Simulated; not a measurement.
# GaN: the effect of functional

The system is GaN.

```
Ga N
1.0
     3.20106    0.00000    0.00000
    -1.60053    2.77220    0.00000
     0.00000    0.00000    5.20021
Ga N
2 2
Direct
  0.66667 0.33333 0.50000
  0.33333 0.66667 0.00000
  0.66667 0.33333 0.87500
  0.33333 0.66667 0.37500
```

The cell isn't the ideal one: volume scaled by 1.02.

Alike in all runs:

* Program: an electronic-structure code
* Task: single point
* Potentials or basis: all-electron LAPW, scalar-relativistic
* Cutoff: 390 eV (chosen from the basis error)
* Basis error allowed: 0.002 eV/atom
* k mesh: 10 × 10 × 5
* Occupations: fermi-dirac, width 0.05 eV
* Spin: no spin polarisation

```tsv
functional	gap on the mesh (eV)	pressure (GPa)	largest force (eV/Å)
LDA	1.84	-7.7	0.12
PBEsol	1.79	-2.6	0.13
r2SCAN	?	?	?
```

Q: What does the run with functional r2SCAN give?

A: gap on the mesh 2.26 eV; pressure -2.6 GPa; largest force 0.14 eV/Å.

Runs at the PBE level aren't shown here.

Wall time of the runs with 4 atoms in the input: LDA single point, 22 s; PBEsol single point, 23 s; r2SCAN single point, 26 s. They ran on 2 threads of Arm Neoverse V2. Each time covers all that its run computed. The hosts were shared with other jobs. The program was a development build.
